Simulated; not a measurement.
**Telling polymorphs of As2S3 apart by S-33**

Method: Kohn–Sham DFT, PBE, plane waves and PAW, scalar-relativistic, 420 eV cutoff. Q(S-33) = -69.40 mb, I = 3/2. The cells come from the COD and the Materials Project (computed, not necessarily observed phases), with the atoms relaxed (PBE, cell held). Spin–orbit coupling is left out.

(1) Rank the structures by their largest S-33 |C_Q|, smallest first.
A.
As2S3
Space group P-1 (No. 2); a = 5.8143, b = 8.9569, c = 10.5972 Å, α = 78.76°, β = 76.77°, γ = 89.91°.

```csv
site,Wyckoff,site symmetry,x,y,z
As1,2i,1,0.5917,0.6380,0.3276
As3,2i,1,0.1670,0.8268,0.1667
As5,2i,1,0.6106,0.3253,0.1681
As7,2i,1,0.0536,0.1385,0.3305
S9,2i,1,0.0865,0.0791,0.1258
S11,2i,1,0.4790,0.8778,0.2503
S13,2i,1,0.2307,0.3779,0.2541
S15,2i,1,0.9283,0.7286,0.3707
S17,2i,1,0.6812,0.2296,0.3724
S19,2i,1,0.7298,0.5771,0.1234
```
B.
As2S3
Space group P2_1/c (No. 14); a = 4.2560, b = 9.5770, c = 12.1914 Å, β = 109.75°.

```csv
site,Wyckoff,site symmetry,x,y,z
As1,4e,1,0.4078,0.1922,0.2657
As5,4e,1,0.1299,0.3221,0.4876
S9,4e,1,0.9028,0.1202,0.3992
S13,4e,1,0.3511,0.4008,0.3494
S17,4e,1,0.5698,0.2953,0.1217
```

Results:

(1) B (29.4 MHz), A (33.4 MHz).

Of two timed runs behind this (inputs of 20 atoms), the shorter took 5.2 min of wall time and the longer 5.8 min, on 1 to 4 threads of Arm Neoverse N1 or Arm Neoverse V2. Launch command of the longer: `dft run input.yaml --threads 4 --pin off --max-ram 8192MiB --backend cpu --events-out ev --progress --plain --runs-dir out`. The hosts were shared, and the program was a development build.
